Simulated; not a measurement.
Runs of the program on In2Se3. The typed cell holds 5 atoms: a = 3.975 Å, b = 3.976 Å, c = 9.864 Å, α = 89.81°, β = 89.90°, γ = 60.03°. The cell comes from a database or a generator and needn't be the stable form of this composition.

```tsv
task	level	cutoff (eV)	basis error allowed	gap on the mesh (eV)	pressure (GPa)	largest force (eV/Å)
band structure	LDA	248	0.002 eV/atom	-	-2.7	(b)
band structure	PBEsol	248	0.002 eV/atom	0.17	-1.0	0.13
band structure	r2SCAN	248	0.002 eV/atom	(a)	0.0	0.02
single point	PBEsol	269	0.001 eV/atom	0.17	-1.0	0.13
```

Alike in all rows: potentials or basis all-electron LAPW, scalar-relativistic; no spin polarisation; cell as given; k mesh 8 × 8 × 3; smearing fermi-dirac 0.05 eV.

Problem. Estimate the missing entries.

Solution. (a) 0.52; (b) 0.14.

Caveats: spin-orbit coupling is left out, which moves the levels of the heavy elements (some runs); an odd mesh through Γ misses points on the zone boundary, where band edges often lie (some runs).

A k mesh can miss the band edges, and the runs leave out spin-orbit coupling on In, Se.

Not every run made on this cell is shown here.

Cost: 4 timed runs behind this (inputs of 5 atoms) took 71 s to 1.8 min of wall time each, on 4 threads of Intel Xeon Platinum 8488C (Sapphire Rapids) or Intel Xeon at 2.5 GHz (Skylake/Cascade Lake). The hosts were shared with other jobs. The program was a development build.
